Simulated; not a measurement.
**AlGaAs2: an axial (c/a) deformation path**

An exercise on one series of results from a longer session: the logs are not shown, and one member is left open.

Program: an electronic-structure code. Level of theory: DFT r2SCAN, scalar-relativistic, plane waves, PAW. These are calculated values, not measurements.

**Starting point**

It takes space group R3m (No. 160, trigonal). Conventional cell: a = 4.011 Å, b = 4.011 Å, c = 19.638 Å, α = 90.00°, β = 90.00°, γ = 120.00°. Al (site symmetry 3m) is surrounded by 4 As at 2.45 to 2.46 Å. Ga (site symmetry 3m) has 4 As at 2.46 Å as nearest neighbours. As (site symmetry 3m) is surrounded by 1 Al at 2.46 Å and 3 Ga at 2.46 Å. Around As (site symmetry 3m) lie 3 Al at 2.45 Å and 1 Ga at 2.46 Å.

Structure file:

```
CELL_PARAMETERS angstrom
2.00566 1.15797 6.54588
-2.00566 1.15797 6.54588
0.00000 -2.31594 6.54588
ATOMIC_POSITIONS crystal
Al 0.99976 0.99976 0.99976
Ga 0.50013 0.50013 0.50013
As 0.12484 0.12484 0.12484
As 0.62527 0.62527 0.62527
```

Source of the structure: the Materials Project (structure only).

Set-up of the first run:

File input.yaml:

```yaml
crystal:
  lattice:
    - [2.0056614335, 1.1579691685, 6.5458783057]
    - [-2.0056614335, 1.1579691685, 6.5458783057]
    - [0.0, -2.3159383371, 6.5458783057]
  atoms:
    - { symbol: Al, position: [0.99975888, 0.99975888, 0.99975888] }
    - { symbol: Ga, position: [0.50012895, 0.50012895, 0.50012895] }
    - { symbol: As, position: [0.12484424, 0.12484424, 0.12484424] }
    - { symbol: As, position: [0.62526893, 0.62526893, 0.62526893] }
basis:
  ecutwfc: 500
kpoints:
  mp_grid: { grid: [6, 6, 6] }
hamiltonian:
  xc: r2scan
scf:
  occupations: { method: gaussian, width: 0.1 }
output:
  forces: true
  stress: true
  eigenvalues: true
```

Run with:

```
> dft run input.yaml --threads 1 --pin off --max-ram 2560MiB --backend cpu --events-out ev --progress --plain --runs-dir out
```

Steps of the session up to this table: A first look at the start; The undisturbed cell; Point ρ = 0.850; Point ρ = 1.200; ρ = 0.920; At ρ = 1.100; Point ρ = 0.960; ρ = 1.050; ρ = 0.800; Point ρ = 1.300.

One table of the session follows, with a row left open; its other results are not shown here.

Collected from the runs (energy zero: the undisturbed cell):

```
    ρ  ΔE (meV/atom)  pressure (GPa)  gap on the mesh (eV)
0.800          455.6             6.9                  0.26
0.850          229.6             3.5                  0.42
0.920           56.6             0.9                  0.82
0.960              ?               ?                     ?
1.000            0.0             0.1                  1.34
1.050           16.8             0.3                  1.37
1.100           62.3             1.1                  1.15
1.200          212.7             3.5                  0.33
1.300          411.3             6.7                  0.00
```

Q: Estimate the row for ρ = 0.960 from the others.

Worked estimate for «ΔE (meV/atom)». A straight line through the neighbours (0.920, 56.6) and (1.000, 0.0) gives 56.6 + (0.0 − 56.6) × (0.960 − 0.920) / (1.000 − 0.920) = 28.3; a parabola fitted to 4 rows on both sides gives 11.3.

**Answer.** ΔE (meV/atom): 13.2; pressure (GPa): 0.3; gap on the mesh (eV): 1.10. In «ΔE (meV/atom)» the line misses by +15.1 and the parabola by -1.9.

Where the gap reads zero, the mesh chosen for the insulator is on the coarse side.

Cost: 10 of the runs behind this (r2SCAN single point; inputs of 4 atoms) needed 18 s to 1.7 min of wall time each (median 82 s), on one thread of Intel Xeon at 2.7 GHz. The hosts were shared, so the times are rough. The program was a development build.
